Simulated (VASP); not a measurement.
# Find the fault: GaN, G0W0 in imaginary time on PBE

GaN, F-43m (no. 216), 2 atoms in the cell. PBE, GW; PAW potentials Ga_d_GW, N_GW (PBE set).

The run ends normally, but its results are wrong: correction of the gap between the band edges on the mesh 6.99 in place of 0.62 eV; quasiparticle gap at the zone centre 8.48 in place of 2.11 eV.

The input:

INCAR.step1:
```
SYSTEM = GaN
  PREC = Accurate
  ENCUT = 500
  ISMEAR = 0
  SIGMA = 0.05
  LASPH = .TRUE.
  LREAL = .FALSE.
  GGA = PE
  ALGO = Normal
  EDIFF = 1E-8
  NELM = 150
  LWAVE = .TRUE.
  LCHARG = .FALSE.
```

INCAR.step2, as INCAR.step1 but for:
```
- ALGO = Normal
- NELM = 150
+ ALGO = Exact
+ NELM = 1
+ ISTART = 1
+ NBANDS = 124
+ LOPTICS = .TRUE.
```

INCAR.step3:
```
SYSTEM = GaN
  PREC = Accurate
  ENCUT = 500
  ISMEAR = 0
  SIGMA = 0.05
  LASPH = .TRUE.
  LREAL = .FALSE.
  GGA = PE
  ALGO = G0W0R
  NBANDS = 186
  NBANDSGW = 13
  ENCUTGW = 130
  NOMEGA = 12
  PRECFOCK = Normal
  ISTART = 1
  LWAVE = .FALSE.
  LCHARG = .FALSE.
  MAXMEM = 1800
  LFOCKSTD = .TRUE.
```

KPOINTS:
```
k-points
0
Gamma
  2 2 2
```

POSCAR:
```
GaN
1.0
    0.0000000000      2.2535006075      2.2535006075
    2.2535006075      0.0000000000      2.2535006075
    2.2535006075      2.2535006075      0.0000000000
Ga N
1 1
Direct
    0.0000000000      0.0000000000      0.0000000000
    0.2500000000      0.2500000000      0.2500000000
```

Commands (each step's output is kept before the next begins):
```
cat potpaw_PBE.64/Ga_d_GW/POTCAR potpaw_PBE.64/N_GW/POTCAR > POTCAR
cp INCAR.step1 INCAR
mpirun -np 4 vasp_std > vasp.out
cp INCAR.step2 INCAR
mpirun -np 4 vasp_std > vasp.out
cp INCAR.step3 INCAR
mpirun -np 4 vasp_std > vasp.out
```

## Answer

Cause: more bands than the orbital file holds.

Changes that mend it:
```
(step 3)
- NBANDS = 186
+ NBANDS = 124
```

The working inputs serve as the yardstick here. Their own meshes and cutoffs needn't be converged.

Cost: 3 timed runs behind this (inputs of 2 atoms) took 1.8 to 26 min of wall time each, on 4 MPI ranks of AMD EPYC 7R13 (Zen 3). Of these: PBE relaxation, 26 min. The hosts were shared with other jobs, which can slow a run.
